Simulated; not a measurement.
Crystal: LaNi2P2.

```
CELL_PARAMETERS angstrom
-2.00350 2.00350 4.81600
2.00350 -2.00350 4.81600
2.00350 2.00350 -4.81600
ATOMIC_POSITIONS crystal
La 0.00000 0.00000 0.00000
Ni 0.25000 0.75000 0.50000
Ni 0.75000 0.25000 0.50000
P 0.62400 0.62400 0.00000
P 0.37600 0.37600 0.00000
```

```yaml
Program: an electronic-structure code
Task: relaxation of cell and atoms
Functional: PBEsol
Potentials_or_basis: built-in PAW
Cutoff: "420 eV (not typed: the program's choice for these potentials)"
k_mesh: 9 × 9 × 9
Occupations: fermi-dirac, width 0.05 eV
Spin: collinear spin, ferromagnetic start
Starting_moments: "[0.0, 1.0, 1.0, 0.0, 0.0] μB"
```

At the start: volume 15.47 Å³/atom.

Q: Where does the relaxation end?

A: It ends after 7 steps and the volume is 14.92 Å³/atom (-3.6 %); space group I4/mmm (No. 139, to 0.05 Å); moment 0.00 μB per cell.

Step by step:
```csv
step,energy change (eV),largest force (eV/Å),volume (Å³)
1,0.0000,0.8308,77.33
2,-0.0852,0.5189,74.81
3,-0.1012,0.2278,74.01
4,-0.1096,0.0414,74.46
5,-0.1105,0.0056,74.53
6,-0.1105,0.0004,74.58
7,-0.1099,0.0003,74.58
```

Final structure:
```
CELL_PARAMETERS angstrom
-1.97980 1.97980 4.75656
1.97980 -1.97980 4.75656
1.97980 1.97980 -4.75656
ATOMIC_POSITIONS crystal
La 0.00000 0.00000 0.00000
Ni 0.25000 0.75000 0.50000
Ni 0.75000 0.25000 0.50000
P 0.63073 0.63073 0.00000
P 0.36927 0.36927 0.00000
```

Caveat: the plane-wave basis is chosen anew once the cell has moved, so the energies of steps on either side of that aren't comparable; the PAW data sets come from PBE, with cores solved anew for the run's functional, which leaves a small shift of forces and pressure; the starting moments weren't kept.

Timing: the PBEsol cell relaxation behind this (5 atoms in its input) took 90 s on 2 threads of AMD EPYC 7R13 (Zen 3), with a peak memory of 0.68 GiB. The command was `dft run input.yaml --threads 2 --pin off --max-ram 5632MiB --backend cpu --events-out ev --progress --plain --runs-dir out`. The host was shared, so the time is rough. The program was a development build.
